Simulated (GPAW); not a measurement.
Set up this calculation in GPAW 26.7.0, as an ASE script.

| Item | Value |
| --- | --- |
| Task | band structure |
| Functional | PBEsol |
| Potentials or basis | PAW data sets generated in the run's folder for this functional |
| Cutoff | 600 eV |
| Basis | pw |
| k mesh | 6 × 9 × 6 |
| Occupations | fermi-dirac, width 0.05 eV |
| Spin | spin-orbit coupling, no magnetisation |
| Maxiter | 150 |
| Band path | GXSYGZURTZ,YT,UX,SR |
| Band points | 100 |
| spin axis theta (degrees) | 90 |
| spin axis phi (degrees) | 0 |
| Soc after scf | second variation |

Crystal: TiAu.

```
CELL_PARAMETERS angstrom
4.61507 0.00000 0.00000
0.00000 2.95519 0.00000
0.00000 0.00000 4.94751
ATOMIC_POSITIONS crystal
Au 0.75000 0.50000 0.67589
Au 0.25000 0.50000 0.32411
Ti 0.75000 0.00000 0.17981
Ti 0.25000 0.00000 0.82019
```

The cell is a database's computed one.

These files were run (other wordings do the same):

run.py

```python
import numpy as np
from ase import Atoms
from ase.dft.bandgap import bandgap
from ase.io import write
from ase.units import GPa
from gpaw import GPAW, PW, setup_paths
from gpaw.spinorbit import soc_eigenstates

setup_paths.insert(0, '.')

atoms = Atoms(['Au', 'Au', 'Ti', 'Ti'],
              cell=[[4.61507137, 0.0, 0.0],
                    [0.0, 2.9551944, 0.0],
                    [0.0, 0.0, 4.947513]],
              scaled_positions=[[0.75, 0.5, 0.67588952],
                                [0.25, 0.5, 0.32411048],
                                [0.75, 0.0, 0.17980949],
                                [0.25, 0.0, 0.82019051]],
              pbc=True)

calc = GPAW(mode=PW(600),
            xc='PBEsol',
            kpts={'size': (6, 9, 6), 'gamma': True},
            occupations={'name': 'fermi-dirac', 'width': 0.05},
            nbands=43,
            convergence={'density': 1e-05, 'energy': 1e-05},
            maxiter=150,
            txt='gpaw.txt')
atoms.calc = calc
energy = atoms.get_potential_energy()
forces = atoms.get_forces()
stress = atoms.get_stress()
calc.write('gs.gpw')
write('result.traj', atoms)
print(f'Energy: {energy:.6f} eV')
print('Forces (eV/A):')
print(forces.round(4))
print('Stress (GPa):', (stress / GPa).round(3))
print('Fermi level:', round(calc.get_fermi_level(), 4), 'eV')
print(f'Gap: {bandgap(calc)[0]:.4f} eV, direct: {bandgap(calc, direct=True)[0]:.4f} eV')

path = atoms.cell.bandpath('GXSYGZURTZ,YT,UX,SR', npoints=100, eps=1e-4)
bs_calc = calc.fixed_density(kpts=path, symmetry='off', nbands=61,
                             convergence={'bands': 'CBM+6.0', 'eigenstates': 1e-6}, txt='bands.txt')
bs = bs_calc.band_structure()
bs.write('bs.json')
print(f'Gap on the path: {bandgap(bs_calc)[0]:.4f} eV')

soc = soc_eigenstates(bs_calc, theta=90, phi=0)
np.savetxt('soc_bands.dat', soc.eigenvalues(), fmt='%.4f')
mesh = soc_eigenstates('gs.gpw', theta=90, phi=0)
np.savetxt('soc_mesh.dat', mesh.eigenvalues(), fmt='%.4f')
print('Fermi level with spin-orbit coupling:', round(mesh.fermi_level, 4), 'eV')
```

Potentials or basis: PAW data sets generated in the run's folder for this functional, pw.

The run is started by

```console
$ gpaw-setup -f PBEsol Au Ti
$ OMP_NUM_THREADS=1 python run.py
```

Results of the run:

The pressure is -5.1 GPa and the largest force is 0.321 eV/Å. The band gap along the path is none (metal or under the smearing width).

Caveat: with these Cu and Au data sets, volumes or pressures lay over 1.5 % or 2 GPa off other programs in two to four cells of ten; spin-orbit coupling was added after a scalar SCF, so levels and gaps hold it while energy, forces, pressure and moments don't; this program's spin-orbit splittings come out too wide for heavy elements.

Wall time 3 min on 1 thread of Intel(R) Xeon(R) 6975P-C (Granite Rapids) (shared host), peak memory 0.84 GiB.
